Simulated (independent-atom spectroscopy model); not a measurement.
**NaReO₄: electron backscattering and penetration**

Material: NaReO₄, density 5.529 g/cm³ (from a DFT-relaxed cell). Monte Carlo simulation with 6000 electron tracks, free-atom Dirac elastic cross sections and the Joy-Luo stopping power; no straggling, secondaries or channelling.

Input settings:

```yaml
task: "sem"
elements: ["Na", "Re", "O"]
counts: [1, 1, 4]
density: 5.529   # g/cm^3
beam_energy: [3, 5, 15]   # keV
tilt: 0   # deg
```

Beam tilt 0° from the normal.

| beam (keV) | backscatter coefficient | mean exit energy / beam energy | depth holding 99 % of tracks (nm) | median deposition depth (nm) | radius holding 90 % of exits (nm) |
| --- | --- | --- | --- | --- | --- |
| 3 | 0.33 | 0.71 | 96 | 29 | 42 |
| 5 | 0.32 | 0.72 | 200 | 61 | 95 |
| 15 | 0.36 | 0.72 | 1100 | 330 | 550 |

Run: 0.65 s of CPU time on 1 thread of Intel(R) Xeon(R) Processor @ 2.60GHz (shared host), peak memory 0.87 GiB.
